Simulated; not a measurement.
## Zr₈NO₁₆: course of a relaxation

Theory: DFT PBE, scalar-relativistic, plane waves, PAW. Run with 420 eV cutoff, 2×2×2 k-mesh, shifted by half a step, Gaussian smearing of 0.01 eV, collinear spin.

What was changed: N interstitial, charge +0, atoms relaxed at the host's cell.

In a supercell of 25 atoms the defect feels its periodic images.

Command:

```bash
dft run input.yaml --threads 4 --pin off --max-ram 10240MiB --backend cpu --events-out ev --progress --plain --runs-dir out
```

Input:

```yaml
crystal:
  lattice:
    - [0.0, -5.098096509, 5.12796744]
    - [0.0, -5.098096509, -5.12796744]
    - [5.3237934941, 5.098096509, 0.0]
  atoms:
    - { symbol: Zr, position: [0.5231342597, 0.7732342424, 0.0306040038] }
    - { symbol: Zr, position: [0.0231342597, 0.2732342424, 0.0306040038] }
    - { symbol: Zr, position: [0.0073697614, 0.2574697441, 0.5306040038] }
    - { symbol: Zr, position: [0.5056973131, 0.76382099, 0.5263107966], spin: 0.167 }
    - { symbol: Zr, position: [0.9767657576, 0.7268657403, 0.9693959962] }
    - { symbol: Zr, position: [0.4767657576, 0.2268657403, 0.9693959962] }
    - { symbol: Zr, position: [0.4925302559, 0.2426302386, 0.4693959962] }
    - { symbol: Zr, position: [0.9925302559, 0.7426302386, 0.4693959962] }
    - { symbol: O, position: [0.6310500906, 0.1295556366, 0.2260007903] }
    - { symbol: O, position: [0.1386590806, 0.6190311025, 0.2256260713], spin: 0.167 }
    - { symbol: O, position: [0.5287663002, 0.9103988096, 0.3606439993], spin: 0.167 }
    - { symbol: O, position: [0.0170577432, 0.4124512245, 0.3644645829] }
    - { symbol: O, position: [0.1936208285, 0.6040642417, 0.855687595], spin: 0.167 }
    - { symbol: O, position: [0.7020133584, 0.0974068397, 0.8644645829] }
    - { symbol: O, position: [0.8464451537, 0.3449506997, 0.7260007903] }
    - { symbol: O, position: [0.3464451537, 0.8449506997, 0.7260007903] }
    - { symbol: O, position: [0.1525931603, 0.0479866416, 0.1355354171] }
    - { symbol: O, position: [0.6525931603, 0.5479866416, 0.1355354171] }
    - { symbol: O, position: [0.6204443634, 0.6189499094, 0.7739992097] }
    - { symbol: O, position: [0.1204443634, 0.1189499094, 0.7739992097] }
    - { symbol: O, position: [0.8375487755, 0.7329422568, 0.6355354171] }
    - { symbol: O, position: [0.3375487755, 0.2329422568, 0.6355354171] }
    - { symbol: O, position: [0.4082343736, 0.4069468012, 0.2828300045], spin: 0.167 }
    - { symbol: O, position: [0.9050493003, 0.9035548463, 0.2739992097] }
    - { symbol: "N", position: [0.3593531796, 0.6287584879, 0.1798329089], spin: 0.167 }
  host:
    lattice:
      - [5.3237934941, 0.0, 0.0]
      - [0.0, 5.098096509, 0.0]
      - [0.0, 0.0, 5.12796744]
    atoms:
      - { symbol: Zr, position: [0.0306040038, 0.7342355017, 0.7499000173] }
      - { symbol: Zr, position: [0.5306040038, 0.2657644983, 0.7499000173] }
      - { symbol: Zr, position: [0.9693959962, 0.2657644983, 0.2499000173] }
      - { symbol: Zr, position: [0.4693959962, 0.7342355017, 0.2499000173] }
      - { symbol: O, position: [0.2260007903, 0.4653950631, 0.501494454] }
      - { symbol: O, position: [0.3644645829, 0.9349556152, 0.6046065187] }
      - { symbol: O, position: [0.8644645829, 0.0650443848, 0.6046065187] }
      - { symbol: O, position: [0.7260007903, 0.5346049369, 0.501494454] }
      - { symbol: O, position: [0.1355354171, 0.9349556152, 0.1046065187] }
      - { symbol: O, position: [0.7739992097, 0.5346049369, 0.001494454] }
      - { symbol: O, position: [0.6355354171, 0.0650443848, 0.1046065187] }
      - { symbol: O, position: [0.2739992097, 0.4653950631, 0.001494454] }
basis:
  ecutwfc: 420
  xc_grid: 2
kpoints:
  mp_grid: { grid: [2, 2, 2], shift: [0.5, 0.5, 0.5] }
hamiltonian:
  xc: pbe
scf:
  occupations: { method: gaussian, width: 0.01 }
output:
  forces: true
  stress: false
  eigenvalues: true
  populations: true
  charged_corrections:
    defect_position: [0.35416667, 0.60416667, 0.16666667]
    epsilon: [[24.1194, 0.0, 0.0], [0.0, 32.312, 0.0], [0.0, 0.0, 30.5093]]
  write_density: true
  write_potential: true
  elf: true
  volumetric_format: npy
magnetization:
  spin_polarized: true
relax:
  adjacent_minimum: "off"
  f_tol: 0.025
  max_steps: 45
```

F is the free energy.

Steps:

| step | F − F(1) (eV) | largest force component (eV/Å) |
| --- | --- | --- |
| 1 | 0.0000 | 6.155 |
| 2 | -1.5726 | 2.006 |
| 3 | -2.1382 | 2.968 |
| 4 | -2.8401 | 2.819 |
| 5 | -3.2807 | 1.302 |
| 6 | -3.6300 | 0.699 |
| 7 | -3.7286 | 2.182 |
| 8 | -3.8515 | 0.388 |
| 9 | -3.9724 | 0.647 |
| 10 | -3.9954 | 1.111 |
| 11 | -4.0867 | 0.845 |
| 12 | -4.2141 | 1.037 |
| 13 | -4.2784 | 1.992 |
| 14 | -4.6392 | 0.977 |
| 15 | -4.8099 | 0.643 |
| 16 | -4.8805 | 1.021 |
| 17 | -4.9396 | 0.433 |
| 18 | -4.9389 | 0.338 |
| 19 | -4.9600 | 0.146 |
| 20 | -4.9589 | 0.148 |
| 21 | -4.9659 | 0.053 |
| 22 | -4.9667 | 0.010 |

Relaxed structure:

```cif
data_structure
_symmetry_space_group_name_H-M 'P 1'
_symmetry_Int_Tables_number 1
_cell_length_a 7.2310
_cell_length_b 7.2310
_cell_length_c 7.3711
_cell_angle_alpha 119.185
_cell_angle_beta 119.185
_cell_angle_gamma 90.335
_cell_volume 278.36
loop_
_atom_site_label
_atom_site_type_symbol
_atom_site_fract_x
_atom_site_fract_y
_atom_site_fract_z
_atom_site_occupancy
Zr1 Zr 0.51834 0.75873 0.00757 1
Zr2 Zr 0.00600 0.26664 0.01772 1
Zr3 Zr 0.99306 0.24830 0.52243 1
Zr4 Zr 0.50755 0.74125 0.53628 1
Zr5 Zr 0.98702 0.72631 0.97432 1
Zr6 Zr 0.46139 0.21249 0.95076 1
Zr7 Zr 0.47702 0.26063 0.46048 1
Zr8 Zr 0.97659 0.73129 0.45380 1
O1 O 0.61311 0.11873 0.22162 1
O2 O 0.11957 0.61810 0.22284 1
O3 O 0.44102 0.92961 0.37138 1
O4 O 0.02050 0.40288 0.36455 1
O5 O 0.21162 0.58518 0.88063 1
O6 O 0.69608 0.07577 0.86223 1
O7 O 0.82898 0.33349 0.71781 1
O8 O 0.33241 0.83780 0.72255 1
O9 O 0.14529 0.04716 0.12015 1
O10 O 0.66320 0.51816 0.10633 1
O11 O 0.61166 0.61076 0.76081 1
O12 O 0.10256 0.10543 0.75531 1
O13 O 0.84324 0.68936 0.62812 1
O14 O 0.32752 0.23471 0.62916 1
O15 O 0.39470 0.39978 0.25087 1
O16 O 0.90219 0.89858 0.25380 1
N1 N 0.61515 0.85743 0.37988 1
```

The run converged. The run took 5.3 min on 4 threads of Arm Neoverse V2, on a shared host, peak memory 1.1 GiB.